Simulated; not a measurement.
**AlP under changes of volume**

One of the cells (20.494 Å³/atom); the others are scaled copies at fixed shape and fractional positions:

```
CELL_PARAMETERS angstrom
3.86348 0.00000 0.00000
-1.93174 3.34587 0.00000
0.00000 0.00000 6.34144
ATOMIC_POSITIONS crystal
P 0.66667 0.33333 0.87493
P 0.33333 0.66667 0.37493
Al 0.66667 0.33333 0.50007
Al 0.33333 0.66667 0.00007
```

Measurements of this composition are mostly on another form, of space group No. 216.

* Program: an electronic-structure code
* Functional: PBEsol
* Potentials or basis: built-in PAW
* Cutoff: 420 eV (not typed: the program's choice for these potentials)
* k mesh: 8 × 8 × 4
* Occupations: fermi-dirac, width 0.05 eV
* Spin: no spin polarisation

```csv
volume (Å³/atom),energy over the lowest point (meV/atom),pressure (GPa),gap on the mesh (eV),largest force (eV/Å)
19.264,?,?,?,?
19.674,8.79,3.7,1.78,0.007
20.084,1.94,1.7,1.81,0.003
20.494,0.00,-0.1,1.83,0.001
20.903,2.48,-1.8,1.84,0.004
21.313,8.94,-3.3,1.86,0.007
21.723,19.01,-4.6,1.87,0.010
```

What does the run at 19.264 Å³/atom give?

Energy over the lowest point 21.06 meV/atom; pressure 5.9 GPa; gap on the mesh 1.76 eV; largest force 0.011 eV/Å.

Worked out: A Birch-Murnaghan fit of order 3 (a polynomial in V^(-2/3)) to the other rows has its minimum at 20.46 Å³/atom with B0 = V·E''(V) = 87 GPa and B' = 4.2 at fixed shape and positions, which overstates the stiffness. It gives 21.09 meV/atom at 19.264 Å³/atom, against the run's 21.06, and -dE/dV = 5.9 GPa, against 5.9. A straight line through the other rows of the gap, of slope 0.882 eV per unit of ln V, extrapolates to 1.77 eV, against the run's 1.76.

Energies are extrapolated to zero smearing.

Caveats: the PAW data sets come from PBE, with cores solved anew for the run's functional, which leaves a small shift of forces and pressure.

A mesh can miss the band edges.

Time and hardware: 7 timed runs behind this (PBEsol single point; inputs of 4 atoms) needed 1.9 to 2.7 s of wall time each (median 2.1 s), on one thread of Intel Xeon at 2.3 GHz. Launch command: `dft run input.yaml --threads 1 --pin off --max-ram 3584MiB --backend cpu --events-out ev --progress --plain --runs-dir out`. The hosts were shared with other jobs. The program was a development build.
